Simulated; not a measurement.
# HfH2: reading a single point

```
H Hf
1.0
    -1.74037    1.74037    2.18221
     1.74037   -1.74037    2.18221
     1.74037    1.74037   -2.18221
H Hf
2 1
Cartesian
  0.0000 1.7404 1.0911
  1.7404 0.0000 1.0911
  0.0000 0.0000 0.0000
```

The numbers come from plane-wave PAW DFT: PBE, no spin polarisation, 420 eV, 13×13×13 Γ-centred k points, fermi-dirac occupations (width 0.1 eV). Nothing was relaxed.

Task: How is the charge shared?

Result: Bader charges in e: Hf +1.51, H -0.76. In the mean Hf gives up most and H takes most.

Task: Describe some of the short contacts.

Result: H–Hf at 2.05 Å: least valence density 0.35 e/Å³ and ELF 0.25 there. H–H at 2.18 Å: least valence density 0.18 e/Å³ and ELF 0.20 there. These are pseudo-fields; inside the PAW spheres they differ from the all-electron ones.

Task: What happens at the Fermi level?

Result: It is a metal, with about 0.56 states/eV a cell as the mean within 0.25 eV of the Fermi level, mostly Hf d (97 %).

Task: Is it stable against the elements?

Result: -0.47 eV an atom against the elements' usual phases (free molecules for gases, crystals otherwise, with no correction for O₂ or N₂), so it is bound against them; other compounds may still compete. Relaxing would lower it.

Origin: a database entry at a rescaled volume.

Timing: the run behind this (3 atoms in its input) took 24 s (wall time) on one thread (processor not recorded). The program was a development build.
